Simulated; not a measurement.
Input of a run:

Contents of input.yaml:

```yaml
crystal:
  lattice:
    - [3.8632595901, 0.0, 0.0]
    - [-1.9316297951, 3.3456809465, 0.0]
    - [0.0, 0.0, 6.1995532122]
  atoms:
    - { symbol: Te, position: [0.6666666667, 0.3333333333, 0.74787547] }
    - { symbol: Te, position: [0.3333333333, 0.6666666667, 0.25212453] }
    - { symbol: Cr, position: [0.0, 0.0, 0.5], spin: 3.0 }
hamiltonian:
  xc: blyp
  pseudopotentials: { kind: paw }
  dispersion: d3bj
magnetization:
  spin_polarized: true
kpoints:
  mp_grid: { grid: [8, 8, 5] }
scf:
  occupations: { method: fermi_dirac, width: 0.05 }
output:
  forces: true
  stress: true
relax:
  f_tol: 0.01
  max_steps: 40
  cell: { stress_tol: 0.05 }
```

Potentials or basis: built-in PAW.

Launch:

```sh
$ dft run input.yaml --threads 2 --pin off --max-ram 5632MiB --backend cpu --events-out ev --progress --plain --runs-dir out
```

Task: Estimate the space group after relaxing (to 0.05 Å).

Result: P-3m1 (No. 164).

Task: Predict the relaxed cell.

Result: a = 3.772 Å, b = 3.772 Å, c = 5.877 Å, α = 90.00°, β = 90.00°, γ = 120.00°.

Task: What does it give for the relaxed volume?

Result: 24.13 Å³/atom.

Task: What does it give for the absolute moment?

Result: 3.18 μB per cell.

Step by step:
| step | energy change (eV) | largest force (eV/Å) | volume (Å³) |
| --- | --- | --- | --- |
| 1 | 0.0000 | 0.1756 | 80.13 |
| 2 | -0.0510 | 0.7042 | 70.26 |
| 3 | -0.1055 | 0.1102 | 72.02 |
| 4 | -0.1088 | 0.0180 | 72.27 |
| 5 | -0.1088 | 0.0014 | 72.39 |
| 6 | -0.1072 | 0.0015 | 72.39 |

Caveat: the plane-wave basis is chosen anew once the cell has moved, so the energies of steps on either side of that aren't comparable; a cell with one magnetic atom can't hold antiferromagnetic order, which such compounds often take; the PAW data sets come from PBE, with cores solved anew for the run's functional, which leaves a small shift of forces and pressure. Spin-orbit coupling is left out, which matters for the levels of Te.

Run time: the BLYP+D3(BJ) cell relaxation behind this (3 atoms in its input) took 42 s on 2 threads of Intel Xeon Platinum 8175M (Skylake/Cascade Lake), with a peak memory of 0.58 GiB. The host was shared with other jobs. The program was a development build.
